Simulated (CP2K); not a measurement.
The system is InTe.

```
Te In
1.0
     4.35578    0.00000    0.00000
     2.17789    3.77221    0.00000
     2.17789    1.25740    3.55648
Te In
1 1
Direct
  0.50000 0.50000 0.50000
  0.00000 0.00000 0.00000
```

Base run:

- Program: CP2K 2026.2
- Functional: BLYP
- Potentials or basis: POTENTIAL_UZH Te GTH-PBE-q6, In GTH-PBE-q13; TZVP-MOLOPT-PBE-GTH basis
- Density cutoff: 9184 eV
- k mesh: 8 × 8 × 8
- Occupations: fermi-dirac, width 0.05 eV
- Spin: no spin polarisation

Its results: band gap on the k mesh none (metal or under the smearing width); pressure 7.4 GPa.

The run is repeated on the same cell with these changes: functional from BLYP to PBEsol. What comes out?

Band gap on the k mesh none (metal or under the smearing width); pressure 1.1 GPa.

PBEsol binds more tightly than BLYP, so the same cell stands under less pressure.

Caveats: the potentials were made for another functional, which shifts forces and pressure; the basis of atomic orbitals isn't converged, which shifts pressures, moduli and gaps.

Run times: of two timed runs behind this (inputs of 2 atoms), the shorter took 41 s of wall time and the longer 45 s, on one thread of Arm Neoverse V2. Launch command: `OMP_NUM_THREADS=1 cp2k.psmp -i inte_charges.inp -o inte_charges.out`. The hosts were shared with other jobs, which can slow a run.
